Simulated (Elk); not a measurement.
TaRu: equation of state with LDA

The system is TaRu.

```xyz
2
Lattice="3.0530 0.0000 0.0000 0.0000 3.0530 0.0000 0.0000 0.0000 3.3890" Properties=species:S:1:pos:R:3 pbc="T T T"
Ta    1.5265    1.5265    1.6945
Ru    0.0000    0.0000    0.0000
```

```json
{
 "Program": "Elk 11.2.3 (patched build)",
 "Task": "equation of state",
 "Functional": "LDA",
 "Potentials or basis": "APW+lo converged",
 "rgkmax": "10",
 "k mesh": "9 × 9 × 8",
 "Occupations": "fermi-dirac, width 0.05 eV",
 "Spin": "no spin polarisation"
}
```

- Equilibrium volume: 15.18 Å³/atom
- Bulk modulus at fixed shape and positions: 286 GPa
- Pressure derivative of the bulk modulus: 4.3

Energy against volume, from the lowest point:
| volume (Å³/atom) | energy (meV/atom) |
| --- | --- |
| 14.846 | 6.93 |
| 15.162 | 0.00 |
| 15.478 | 4.85 |
| 15.794 | 20.37 |
| 16.110 | 45.34 |
| 16.426 | 78.88 |
| 16.742 | 120.04 |

All runs of the series together: 29 min on 2 threads of AMD EPYC 7571 (shared host).

Caveat: the cell was scaled at fixed shape and fractional positions, which overstates the stiffness of a crystal with free parameters, most of all of layers and chains. Spin-orbit coupling is left out, which matters for the levels of Ta.
